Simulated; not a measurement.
## CoRe: equation of state with PBE

Crystal: CoRe.

```
CELL_PARAMETERS angstrom
2.68334 0.00000 0.00000
-1.34167 2.32384 0.00000
0.00000 0.00000 4.15199
ATOMIC_POSITIONS crystal
Re 0.33333 0.66667 0.50000
Co 0.00000 0.00000 0.00000
```

The cell comes from a database or a generator and needn't be the stable form of this composition.

```
Program             : unnamed code
Task                : equation of state
Functional          : PBE
Potentials or basis : built-in PAW
Cutoff              : 420 eV
Density cutoff      : 1680 eV
k mesh              : 11 × 11 × 7
Occupations         : fermi-dirac, width 0.05 eV
Spin                : collinear spin, ferromagnetic start
Starting moments    : [1.0, 2.0] μB
```

The equilibrium volume is 12.86 Å³/atom. The bulk modulus at fixed shape and positions is 302 GPa and the pressure derivative of the bulk modulus is 4.8.

Energy against volume, from the lowest point:
```
volume (Å³/atom)  energy (meV/atom)
          12.169              37.90
          12.427              13.80
          12.686               1.58
          12.945               0.00
          13.204               7.89
          13.463              24.21
          13.722              47.99
```

All runs of the series together: 63 s on 2 threads of AMD EPYC 7B13 (Zen 3), with other jobs on the host.

Caveat: the cell was scaled at fixed shape and fractional positions, which overstates the stiffness of a crystal with free parameters, most of all of layers and chains. Spin-orbit coupling is left out, which matters for the levels of Re.
